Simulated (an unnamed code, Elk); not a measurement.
Files that Elk wrote for ZrAg, in atomic units. Level of theory: Elk 11.2.3 with local patches, DFT, PBE, all-electron APW+lo, Dirac cores, scalar-relativistic bands.

```xyz
4
Lattice="3.4680 0.0000 0.0000 0.0000 3.4680 0.0000 0.0000 0.0000 6.6030" Properties=species:S:1:pos:R:3 pbc="T T T"
Zr    0.0000    1.7340    4.2589
Zr    1.7340    0.0000    2.3441
Ag    0.0000    1.7340    0.6933
Ag    1.7340    0.0000    5.9097
```

The cell is COD entry 1509569, as deposited and not checked against the literature; nothing was relaxed.

Sampling and basis: a Γ-centred 10×10×5 k mesh, Fermi–Dirac smearing of 0.0544 eV, R·Kmax = 8 on the mean sphere radius, lmax = 10, no spin polarisation; the unnamed code's LAPW agrees with Elk's plain run of this crystal in finding no gap (where the two part, Elk's levels and gaps are left out).

LINENGY.OUT

```
Species : 1 (Zr), atom : 1
 APW functions :
  l = 0, energy derivative = 0 :   0.1500000000    
  l = 1, energy derivative = 0 :   0.1500000000    
  l = 2, energy derivative = 0 :   0.1500000000    
  l = 3, energy derivative = 0 :   0.1500000000    
  l = 4, energy derivative = 0 :   0.1500000000    
  l = 5, energy derivative = 0 :   0.1500000000    
  l = 6, energy derivative = 0 :   0.1500000000    
  l = 7, energy derivative = 0 :   0.1500000000    
  l = 8, energy derivative = 0 :   0.1500000000    
  l = 9, energy derivative = 0 :   0.1500000000    
  l = 10, energy derivative = 0 :   0.1500000000    
 local-orbital functions :
  l.o. = 1, l = 0, energy derivative = 0 :   0.1500000000    
  l.o. = 1, l = 0, energy derivative = 1 :   0.1500000000    
  l.o. = 2, l = 1, energy derivative = 0 :   0.1500000000    
  l.o. = 2, l = 1, energy derivative = 1 :   0.1500000000    
  l.o. = 3, l = 2, energy derivative = 0 :   0.1500000000    
  l.o. = 3, l = 2, energy derivative = 1 :   0.1500000000    
  l.o. = 4, l = 0, energy derivative = 0 :   0.1500000000    
  l.o. = 4, l = 0, energy derivative = 0 :   -1.461320961    
  l.o. = 5, l = 1, energy derivative = 0 :   0.1500000000    
  l.o. = 5, l = 1, energy derivative = 0 :  -0.6392361500    
Species : 1 (Zr), atom : 2
 APW functions :
  l = 0, energy derivative = 0 :   0.1500000000    
  l = 1, energy derivative = 0 :   0.1500000000    
  l = 2, energy derivative = 0 :   0.1500000000    
  l = 3, energy derivative = 0 :   0.1500000000    
  l = 4, energy derivative = 0 :   0.1500000000    
  l = 5, energy derivative = 0 :   0.1500000000    
  l = 6, energy derivative = 0 :   0.1500000000    
  l = 7, energy derivative = 0 :   0.1500000000    
  l = 8, energy derivative = 0 :   0.1500000000    
  l = 9, energy derivative = 0 :   0.1500000000    
  l = 10, energy derivative = 0 :   0.1500000000    
 local-orbital functions :
  l.o. = 1, l = 0, energy derivative = 0 :   0.1500000000    
  l.o. = 1, l = 0, energy derivative = 1 :   0.1500000000    
  l.o. = 2, l = 1, energy derivative = 0 :   0.1500000000    
  l.o. = 2, l = 1, energy derivative = 1 :   0.1500000000    
  l.o. = 3, l = 2, energy derivative = 0 :   0.1500000000    
  l.o. = 3, l = 2, energy derivative = 1 :   0.1500000000    
  l.o. = 4, l = 0, energy derivative = 0 :   0.1500000000    
  l.o. = 4, l = 0, energy derivative = 0 :   -1.461320961    
  l.o. = 5, l = 1, energy derivative = 0 :   0.1500000000    
  l.o. = 5, l = 1, energy derivative = 0 :  -0.6392361500    
Species : 2 (Ag), atom : 1
 APW functions :
  l = 0, energy derivative = 0 :   0.1500000000    
  l = 1, energy derivative = 0 :   0.1500000000    
  l = 2, energy derivative = 0 :   0.1500000000    
  l = 3, energy derivative = 0 :   0.1500000000    
  l = 4, energy derivative = 0 :   0.1500000000    
  l = 5, energy derivative = 0 :   0.1500000000    
  l = 6, energy derivative = 0 :   0.1500000000    
  l = 7, energy derivative = 0 :   0.1500000000    
  l = 8, energy derivative = 0 :   0.1500000000    
  l = 9, energy derivative = 0 :   0.1500000000    
  l = 10, energy derivative = 0 :   0.1500000000    
 local-orbital functions :
  l.o. = 1, l = 0, energy derivative = 0 :   0.1500000000    
  l.o. = 1, l = 0, energy derivative = 1 :   0.1500000000    
  l.o. = 2, l = 1, energy derivative = 0 :   0.1500000000    
  l.o. = 2, l = 1, energy derivative = 1 :   0.1500000000    
  l.o. = 3, l = 2, energy derivative = 0 :   0.1500000000    
  l.o. = 3, l = 2, energy derivative = 1 :   0.1500000000    
  l.o. = 4, l = 0, energy derivative = 0 :   0.1500000000    
  l.o. = 4, l = 0, energy derivative = 0 :   -3.070070981    
  l.o. = 5, l = 1, energy derivative = 0 :   0.1500000000    
  l.o. = 5, l = 1, energy derivative = 0 :   -1.726370361    
  l.o. = 6, l = 2, energy derivative = 0 :   0.1500000000    
  l.o. = 6, l = 2, energy derivative = 0 :   0.1900758084    
Species : 2 (Ag), atom : 2
 APW functions :
  l = 0, energy derivative = 0 :   0.1500000000    
  l = 1, energy derivative = 0 :   0.1500000000    
  l = 2, energy derivative = 0 :   0.1500000000    
  l = 3, energy derivative = 0 :   0.1500000000    
  l = 4, energy derivative = 0 :   0.1500000000    
  l = 5, energy derivative = 0 :   0.1500000000    
  l = 6, energy derivative = 0 :   0.1500000000    
  l = 7, energy derivative = 0 :   0.1500000000    
  l = 8, energy derivative = 0 :   0.1500000000    
  l = 9, energy derivative = 0 :   0.1500000000    
  l = 10, energy derivative = 0 :   0.1500000000    
 local-orbital functions :
  l.o. = 1, l = 0, energy derivative = 0 :   0.1500000000    
  l.o. = 1, l = 0, energy derivative = 1 :   0.1500000000    
  l.o. = 2, l = 1, energy derivative = 0 :   0.1500000000    
  l.o. = 2, l = 1, energy derivative = 1 :   0.1500000000    
  l.o. = 3, l = 2, energy derivative = 0 :   0.1500000000    
  l.o. = 3, l = 2, energy derivative = 1 :   0.1500000000    
  l.o. = 4, l = 0, energy derivative = 0 :   0.1500000000    
  l.o. = 4, l = 0, energy derivative = 0 :   -3.070070981    
  l.o. = 5, l = 1, energy derivative = 0 :   0.1500000000    
  l.o. = 5, l = 1, energy derivative = 0 :   -1.726370361    
  l.o. = 6, l = 2, energy derivative = 0 :   0.1500000000    
  l.o. = 6, l = 2, energy derivative = 0 :   0.1900758084
```

EVALCORE.OUT

```
Species :    1 (Zr), atom :    1
 n =  1, l =  0, k =  1 :   -654.2387887    
 n =  2, l =  0, k =  1 :   -90.17184215    
 n =  2, l =  1, k =  1 :   -82.49576140    
 n =  2, l =  1, k =  2 :   -79.34047282    
 n =  3, l =  0, k =  1 :   -14.32770275    
 n =  3, l =  1, k =  1 :   -11.47041506    
 n =  3, l =  1, k =  2 :   -10.96807781    
 n =  3, l =  2, k =  2 :   -5.932240329    
 n =  3, l =  2, k =  3 :   -5.840471588    
Species :    1 (Zr), atom :    2
 n =  1, l =  0, k =  1 :   -654.2387887    
 n =  2, l =  0, k =  1 :   -90.17184215    
 n =  2, l =  1, k =  1 :   -82.49576140    
 n =  2, l =  1, k =  2 :   -79.34047282    
 n =  3, l =  0, k =  1 :   -14.32770275    
 n =  3, l =  1, k =  1 :   -11.47041506    
 n =  3, l =  1, k =  2 :   -10.96807781    
 n =  3, l =  2, k =  2 :   -5.932240329    
 n =  3, l =  2, k =  3 :   -5.840471588    
Species :    2 (Ag), atom :    1
 n =  1, l =  0, k =  1 :   -929.9348915    
 n =  2, l =  0, k =  1 :   -136.5387696    
 n =  2, l =  1, k =  1 :   -126.8527487    
 n =  2, l =  1, k =  2 :   -120.4092710    
 n =  3, l =  0, k =  1 :   -24.69508547    
 n =  3, l =  1, k =  1 :   -20.84273124    
 n =  3, l =  1, k =  2 :   -19.70541781    
 n =  3, l =  2, k =  2 :   -12.88818750    
 n =  3, l =  2, k =  3 :   -12.65912852    
Species :    2 (Ag), atom :    2
 n =  1, l =  0, k =  1 :   -929.9348915    
 n =  2, l =  0, k =  1 :   -136.5387696    
 n =  2, l =  1, k =  1 :   -126.8527487    
 n =  2, l =  1, k =  2 :   -120.4092710    
 n =  3, l =  0, k =  1 :   -24.69508547    
 n =  3, l =  1, k =  1 :   -20.84273124    
 n =  3, l =  1, k =  2 :   -19.70541781    
 n =  3, l =  2, k =  2 :   -12.88818750    
 n =  3, l =  2, k =  3 :   -12.65912852
```

Q: The reference level, the Fermi level, lies at 0.33486 Ha. How far below it, in eV, is the 2p1/2 level of the first atom?

A: 2253.9 eV.

Wall time with 4 atoms in the input: unnamed code, 65 s, on one thread (processor not recorded). Time covers all that its run computed. The unnamed code was a development build.
